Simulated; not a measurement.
**BaClF, one cell by several methods**

```
CELL_PARAMETERS angstrom
4.41831 0.00000 0.00000
0.00000 4.41831 0.00000
0.00000 0.00000 7.28097
ATOMIC_POSITIONS crystal
Ba 0.00000 0.50000 0.79500
Ba 0.50000 0.00000 0.20500
Cl 0.50000 0.00000 0.64864
Cl 0.00000 0.50000 0.35136
F 0.00000 0.00000 0.00000
F 0.50000 0.50000 0.00000
```

Atom numbers follow the list: Ba1, Ba2, Cl3, Cl4, F5, F6.

Structure from Materials Project entry mp-23432 (possibly hypothetical), not relaxed further.

No spin–orbit coupling, which matters for the heavy atoms here.

Levels of theory: DFT, r2SCAN, PAW with the program's default frozen-core files, scalar-relativistic; DFT, r2SCAN, all-electron PAW with datasets made for the crystal, scalar-relativistic; DFT, r2SCAN, all-electron LAPW, scalar-relativistic.

For PAW: a Γ-centred 6×6×4 k mesh, Fermi–Dirac smearing of 0.02 eV, cutoff 500 eV, no spin polarisation; the PAW files were made with PBE, and the program remakes their frozen cores for this functional. The crystal-made all-electron datasets (AE datasets) take a cutoff of 280 eV at this cell. LAPW targets a basis error of 0.5 meV/atom. The runs share mesh, smearing and spin set-up. Plane-wave (PAW) pressures include the program's estimate of the Pulay term.

Stress and pressure are positive in compression.

No spin–orbit coupling: at heavy atoms the gradients can be off by tens of per cent for that reason.

Levels count from the top of the valence band.

```json
{"quantity": "pressure (GPa)", "PAW": "-0.64", "AE datasets": "-0.65", "LAPW": "-0.65"}
{"quantity": "force on Ba1, z (eV/Å)", "PAW": "0.106", "AE datasets": "0.106", "LAPW": "0.106"}
{"quantity": "force on Cl3, z (eV/Å)", "PAW": "0.014", "AE datasets": "0.014", "LAPW": "0.014"}
{"quantity": "band gap (eV)", "PAW": "5.938", "AE datasets": "5.938", "LAPW": "5.938"}
{"quantity": "highest filled level at X (eV)", "PAW": "-0.345", "AE datasets": "-0.344", "LAPW": "-0.344"}
{"quantity": "lowest empty level at X (eV)", "PAW": "7.322", "AE datasets": "7.321", "LAPW": "7.321"}
{"quantity": "highest filled level at R (eV)", "PAW": "-0.290", "AE datasets": "-0.290", "LAPW": "-0.290"}
{"quantity": "lowest empty level at R (eV)", "PAW": "7.493", "AE datasets": "7.493", "LAPW": "7.493"}
{"quantity": "field gradient Vzz at Ba1 (10²¹ V/m²)", "PAW": "0.38", "AE datasets": "0.38", "LAPW": "–"}
{"quantity": "field gradient Vzz at Cl3 (10²¹ V/m²)", "PAW": "-1.28", "AE datasets": "-1.28", "LAPW": "–"}
{"quantity": "field gradient Vzz at F5 (10²¹ V/m²)", "PAW": "0.16", "AE datasets": "0.17", "LAPW": "–"}
```

PAW's pressure differs from the LAPW value by about 0.01 GPa or less. Datasets made for the crystal and LAPW share parts of one code, so their agreement isn't an independent check.

Time and hardware: 3 timed runs behind this (inputs of 6 atoms) needed 95 s to 2.7 min of wall time each, on 2 threads of Intel Xeon at 2.5 GHz (Skylake/Cascade Lake). Launch command: `dft run input.yaml --threads 2 --pin off --max-ram 6144MiB --backend cpu --events-out ev --progress --plain --runs-dir out`. The hosts were shared, and the program was a development build.
